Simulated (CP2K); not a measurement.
# NiO2 (R-3m) in CP2K: further runs

The runs below take NiO2 through single point, with LDA.

All numbers are computed with CP2K 2026.2; they aren't measurements. Logs are shortened: lines on timing, memory, paths and dates and some standing lists are left out, and cuts for length are marked.

## (1) Starting point

It takes space group R-3m (No. 166, trigonal). The conventional cell has a = 2.804 Å, b = 2.804 Å, c = 20.923 Å, α = 90.00°, β = 90.00°, γ = 120.00°. Around Ni (site symmetry -3m) lie 6 O at 1.88 Å. O (site symmetry 3m) is surrounded by 3 Ni at 1.88 Å.

The cell comes from a database or a generator and needn't be the stable form of this composition.

## (2) Single point, LDA, collinear spin, ferromagnetic start

Contents of nio2_scf.inp:

```
&GLOBAL
  PROJECT nio2_scf
  RUN_TYPE ENERGY_FORCE
  PRINT_LEVEL LOW
&END GLOBAL
&FORCE_EVAL
  METHOD QS
  STRESS_TENSOR ANALYTICAL
  &DFT
    BASIS_SET_FILE_NAME BASIS_MOLOPT
    POTENTIAL_FILE_NAME GTH_POTENTIALS
    UKS T
    MULTIPLICITY 3
    &MGRID
      CUTOFF 600
      REL_CUTOFF 60
      NGRIDS 4
    &END MGRID
    &QS
      METHOD GPW
      EPS_DEFAULT 1.0E-10
    &END QS
    &KPOINTS
      SCHEME MONKHORST-PACK 8 8 8
      GAMMA_CENTERED T
      SYMMETRY T
      SYMMETRY_BACKEND SPGLIB
    &END KPOINTS
    &SCF
      SCF_GUESS ATOMIC
      EPS_SCF 1.0E-6
      MAX_SCF 150
      ADDED_MOS 15 17
      CHOLESKY OFF
      EPS_EIGVAL 1.0E-7
      &DIAGONALIZATION ON
        ALGORITHM STANDARD
      &END DIAGONALIZATION
      &MIXING ON
        METHOD BROYDEN_MIXING
        ALPHA 0.2
        BETA 1.5
        NBUFFER 10
      &END MIXING
      &SMEAR ON
        METHOD FERMI_DIRAC
        ELECTRONIC_TEMPERATURE [K] 1160.452
      &END SMEAR
    &END SCF
    &XC
      &XC_FUNCTIONAL
        &LDA_X
        &END LDA_X
        &LDA_C_PW
        &END LDA_C_PW
      &END XC_FUNCTIONAL
    &END XC
    &PRINT
      &KPOINTS ON
      &END KPOINTS
      &MULLIKEN ON
      &END MULLIKEN
      &MO ON
        ENERGIES T
        OCCUPATION_NUMBERS T
        &EACH
          QS_SCF 0
        &END EACH
        ADD_LAST NUMERIC
      &END MO
    &END PRINT
  &END DFT
  &SUBSYS
    &CELL
      A 7.1597538088 0.0000000000 0.0000000000
      B 6.6105825670 2.7499586775 0.0000000000
      C 6.6105825670 1.3201441415 2.4123623636
      PERIODIC XYZ
    &END CELL
    &COORD
      Ni  0.0000000000 0.0000000000 0.0000000000
      O   7.7200679054 1.5417101767 0.9137763273
      O   12.6608510374 2.5283926423 1.4985860363
    &END COORD
    &KIND Ni
      BASIS_SET DZVP-MOLOPT-SR-GTH-q18
      POTENTIAL GTH-PADE-q18
      MAGNETIZATION 1.0
    &END KIND
    &KIND O
      BASIS_SET DZVP-MOLOPT-SR-GTH-q6
      POTENTIAL GTH-PADE-q6
    &END KIND
    &PRINT
      &ATOMIC_COORDINATES ON
      &END ATOMIC_COORDINATES
      &CELL ON
      &END CELL
    &END PRINT
  &END SUBSYS
  &PRINT
    &FORCES ON
    &END FORCES
    &STRESS_TENSOR ON
    &END STRESS_TENSOR
  &END PRINT
&END FORCE_EVAL
```

Potentials or basis: GTH_POTENTIALS Ni GTH-PADE-q18, O GTH-PADE-q6; DZVP-MOLOPT-SR-GTH basis.

The run is started by

```bash
> OMP_NUM_THREADS=1 cp2k.psmp -i nio2_scf.inp -o nio2_scf.out
```

nio2_scf.out:

```text

 CP2K| version string:                                       CP2K version 2026.2
 CP2K| Input file name                                              nio2_scf.inp

 GLOBAL| Force Environment number                                              1
 GLOBAL| Basis set file name                                        BASIS_MOLOPT
 GLOBAL| Potential file name                                      GTH_POTENTIALS
 GLOBAL| MM Potential file name                                     MM_POTENTIAL
 GLOBAL| Coordinate file name                                      __STD_INPUT__
 GLOBAL| Method name                                                        CP2K
 GLOBAL| Project name                                                   nio2_scf
 GLOBAL| Run type                                                   ENERGY_FORCE
 GLOBAL| FFT library                                                       FFTW3
[... 6 lines left out ...]
 GLOBAL| Total number of message passing processes                             1
 GLOBAL| Number of threads for this process                                    1
 GLOBAL| CPU model name                                                  UNKNOWN

 CELL| Volume [angstrom^3]:                                            47.497068
 CELL| Vector a [angstrom]:       7.160     0.000     0.000   |a| =     7.159754
 CELL| Vector b [angstrom]:       6.611     2.750     0.000   |b| =     7.159754
 CELL| Vector c [angstrom]:       6.611     1.320     2.412   |c| =     7.159754
 CELL| Angle (b,c), alpha [degree]:                                    22.586988
 CELL| Angle (a,c), beta  [degree]:                                    22.586988
 CELL| Angle (a,b), gamma [degree]:                                    22.586988
 CELL| Numerically orthorhombic:                                              NO
 CELL| Periodicity                                                           XYZ

 CELL_REF| Volume [angstrom^3]:                                        47.497068
 CELL_REF| Vector a [angstrom     7.160     0.000     0.000   |a| =     7.159754
 CELL_REF| Vector b [angstrom     6.611     2.750     0.000   |b| =     7.159754
 CELL_REF| Vector c [angstrom     6.611     1.320     2.412   |c| =     7.159754
 CELL_REF| Angle (b,c), alpha [degree]:                                22.586988
 CELL_REF| Angle (a,c), beta  [degree]:                                22.586988
 CELL_REF| Angle (a,b), gamma [degree]:                                22.586988
 CELL_REF| Numerically orthorhombic:                                          NO
 CELL_REF| Periodicity                                                       XYZ
[... 10 lines left out ...]

  Total number of            - Atomic kinds:                                   2
                             - Atoms:                                          3
                             - Shell sets:                                     3
                             - Shells:                                        18
                             - Primitive Cartesian functions:                 16
                             - Cartesian basis functions:                     59
                             - Spherical basis functions:                     52

  Maximum angular momentum of- Orbital basis functions:                        3
                             - Local part of the GTH pseudopotential:          2
                             - Non-local part of the GTH pseudopotential:      3

 MODULE QUICKSTEP: ATOMIC COORDINATES IN ANGSTROM

   Atom Kind Element         X             Y             Z       Z(eff)     Mass
      1    1 Ni   28      0.000000      0.000000      0.000000  18.0000  58.6934
      2    2 O     8      7.720068      1.541710      0.913776   6.0000  15.9994
      3    2 O     8     12.660851      2.528393      1.498586   6.0000  15.9994

 SCF PARAMETERS         Density guess:                                    ATOMIC
                        --------------------------------------------------------
                        max_scf:                                             150
                        max_scf_history:                                       0
                        max_diis:                                              4
[... 5 lines left out ...]
                        --------------------------------------------------------
                        level_shift [a.u.]:                             0.000000
                        added MOs                                        15   17
                        --------------------------------------------------------
                        Mixing method:                            BROYDEN_MIXING
                                                charge density mixing in g-space
                        --------------------------------------------------------
                        Smear method:                                FERMI_DIRAC
                        Electronic temperature [K]:                       1160.5
                        Electronic temperature [a.u.]:                  3.67E-03
                        Accuracy threshold:                             1.00E-10
[... 55 lines left out ...]
 BRILLOUIN|    40           0.01172       -0.25000       -0.12500       -0.12500
 [... further k-points ...]
 *******************************************************************************

 Extrapolation method: initial_guess

 Spin 1

 Number of electrons:                                                         16
 Number of occupied orbitals:                                                 16
 Number of molecular orbitals:                                                31

 Spin 2

 Number of electrons:                                                         14
 Number of occupied orbitals:                                                 14
 Number of molecular orbitals:                                                31

 Number of orbital functions:                                                 52
 Number of independent orbital functions:                                     52

 SCF WAVEFUNCTION OPTIMIZATION

  Step     Update method      Time    Convergence         Total energy    Change
  ------------------------------------------------------------------------------
     1 NoMix/Diag. 0.20E+00    6.2     0.95048556      -201.5550166725 -2.02E+02
     2 Broy./Diag. 0.20E+00    9.7     0.08074676      -201.8572672138 -3.02E-01
     3 Broy./Diag. 0.20E+00   10.0     0.02295869      -200.5641122027  1.29E+00
     4 Broy./Diag. 0.20E+00    9.7     0.03466433      -200.9049270929 -3.41E-01
     5 Broy./Diag. 0.20E+00    9.9     0.01768908      -201.5704381648 -6.66E-01
     6 Broy./Diag. 0.20E+00    9.9     0.00827455      -201.2908777648  2.80E-01
     7 Broy./Diag. 0.20E+00    9.9     0.01744865      -201.2415483405  4.93E-02
     8 Broy./Diag. 0.20E+00    9.9     0.01183860      -201.1856310717  5.59E-02
     9 Broy./Diag. 0.20E+00   10.0     0.00650720      -201.2142220873 -2.86E-02
    10 Broy./Diag. 0.20E+00   10.0     0.00267279      -201.2291548151 -1.49E-02
    11 Broy./Diag. 0.20E+00   10.0     0.00241378      -201.2298136846 -6.59E-04
    12 Broy./Diag. 0.20E+00   10.2     0.00216676      -201.2195815552  1.02E-02
    13 Broy./Diag. 0.20E+00    9.9     0.00068345      -201.2081400122  1.14E-02
    14 Broy./Diag. 0.20E+00   10.0     0.00081784      -201.2052197158  2.92E-03
    15 Broy./Diag. 0.20E+00   10.1     0.00008268      -201.2062018489 -9.82E-04
    16 Broy./Diag. 0.20E+00   10.1     0.00016170      -201.2071856097 -9.84E-04
    17 Broy./Diag. 0.20E+00   10.1     0.00006644      -201.2069712584  2.14E-04
    18 Broy./Diag. 0.20E+00   10.0     0.00007640      -201.2067480834  2.23E-04
    19 Broy./Diag. 0.20E+00    9.9     0.00006796      -201.2068477254 -9.96E-05
    20 Broy./Diag. 0.20E+00   10.0     0.00001698      -201.2069320970 -8.44E-05
    21 Broy./Diag. 0.20E+00    9.9     0.00002020      -201.2069337507 -1.65E-06
    22 Broy./Diag. 0.20E+00    9.8     0.00000304      -201.2069386696 -4.92E-06
    23 Broy./Diag. 0.20E+00    9.7     0.00000345      -201.2069420061 -3.34E-06
    24 Broy./Diag. 0.20E+00    9.7     0.00000036      -201.2069397206  2.29E-06

  *** SCF run converged in    24 steps ***

  Electronic density on regular grids:        -29.9999999722        0.0000000278
  Core density on regular grids:               29.9999999994       -0.0000000006
  Total charge density on r-space grids:        0.0000000271
  Total charge density g-space grids:           0.0000000271

  Overlap energy of the core charge distribution:               0.00000000000002
  Self energy of the core charge distribution:               -343.16306392702791
  Core Hamiltonian energy:                                     96.04419769549692
  Hartree energy:                                              69.29519778151520
  Exchange-correlation energy:                                -23.38322529092833
  Electronic entropic energy:                                  -0.00004597964328
  Fermi energy:                                                 0.01629778858336

  Total energy:                                              -201.20693972061994
  Total energy (extrapolated to T->0):                       -201.20691673079830

 MO| ALPHA EIGENVALUES AND OCCUPATION NUMBERS FOR K POINT 1
 MO|
 MO|  Index      Eigenvalue [a.u.]        Eigenvalue [eV]             Occupation
 MO|      1              -3.740624            -101.787542               1.000000
 MO|      2              -2.306704             -62.768611               1.000000
 MO|      3              -2.306704             -62.768611               1.000000
 MO|      4              -2.296476             -62.490297               1.000000
 MO|      5              -0.710625             -19.337087               1.000000
 MO|      6              -0.623228             -16.958894               1.000000
[... 504 lines left out ...]
 MO|     30               1.462086              39.785389               0.000000
 MO|     31               1.525261              41.504466               0.000000
 MO| Sum:                                                              15.002288
 MO| E(Fermi):            0.016298 a.u.          0.443485 eV

 [... the levels of further k-points ...]

  Integrated spin density:                                         -0.0000000231
  Integrated absolute spin density:                                 0.0000055414

 !-----------------------------------------------------------------------------!
                     Mulliken Population Analysis

 #  Atom  Element  Kind  Atomic population (alpha,beta) Net charge  Spin moment
       1     Ni       1         8.890095     8.890091     0.219814     0.000004
       2     O        2         3.054953     3.054954    -0.109907    -0.000002
       3     O        2         3.054953     3.054954    -0.109907    -0.000002
 # Total charge and spin       15.000000    15.000000    -0.000000    -0.000000

 !-----------------------------------------------------------------------------!

 ENERGY| Total FORCE_EVAL ( QS ) energy [hartree]           -201.206941407664260

 FORCES| Atomic forces [hartree/bohr]
 FORCES|   Atom     x               y               z               |f|
 FORCES|      1  3.15357991E-12  8.94115117E-13  4.47055420E-13   3.30822711E-12
 FORCES|      2 -1.55499086E-02 -3.10535258E-03 -1.84055177E-03   1.59634114E-02
 FORCES|      3  1.55499086E-02  3.10535258E-03  1.84055177E-03   1.59634114E-02
 FORCES| Sum     2.98726842E-12  8.73492684E-13  4.12138856E-13
 FORCES| Total atomic force                                       3.13952552E-12

 STRESS| Analytical stress tensor [bar]
 STRESS|                        x                   y                   z
 STRESS|      x       -5.53407550200E+04   5.46177502109E+03   3.23721180492E+03
 STRESS|      y        5.46177502109E+03  -8.15998579647E+04   6.46443149808E+02
 STRESS|      z        3.23721180492E+03   6.46443149808E+02  -8.23073714793E+04
 STRESS| 1/3 Trace                                            -7.30826614880E+04
 STRESS| Determinant                                          -3.68327018100E+14

 STRESS| Eigenvectors and eigenvalues of the analytical stress tensor [bar]
 STRESS|                        1                   2                   3
 STRESS| Eigenvalues  -8.26905927961E+04  -8.26905220562E+04  -5.38668696116E+04
 STRESS|      x          -0.225944876653     -0.009130664819      0.974097296821
 STRESS|      y           0.857871237239     -0.475621624001      0.194527661529
 STRESS|      z           0.461525571374      0.879602581705      0.115297203893
```

Run time: 4.2 min. Hardware: 1 thread of Arm Neoverse V1, shared host; peak memory 1.5 GiB.

Results:

- Free energy: -5475.1193 eV
- Pressure: -7.3 GPa
- Largest force: 0.821 eV/Å
- Net moment: 0.00 μB per cell
- Absolute moment: 0.00 μB per cell
- Mulliken charges: Ni +0.22; O -0.11 e

Forces in eV/Å, atoms in the order of the input:
```
Ni   0.000  0.000  0.000
O   -0.800 -0.160 -0.095
O    0.800  0.160  0.095
```

Stress tensor (GPa, compression positive):
```
-5.53  0.55  0.32
 0.55 -8.16  0.06
 0.32  0.06 -8.23
```

Caveat: Mulliken charges move with the basis; the basis of atomic orbitals isn't converged, which shifts pressures, moduli and gaps.

(Continued in part 2 of 2.)
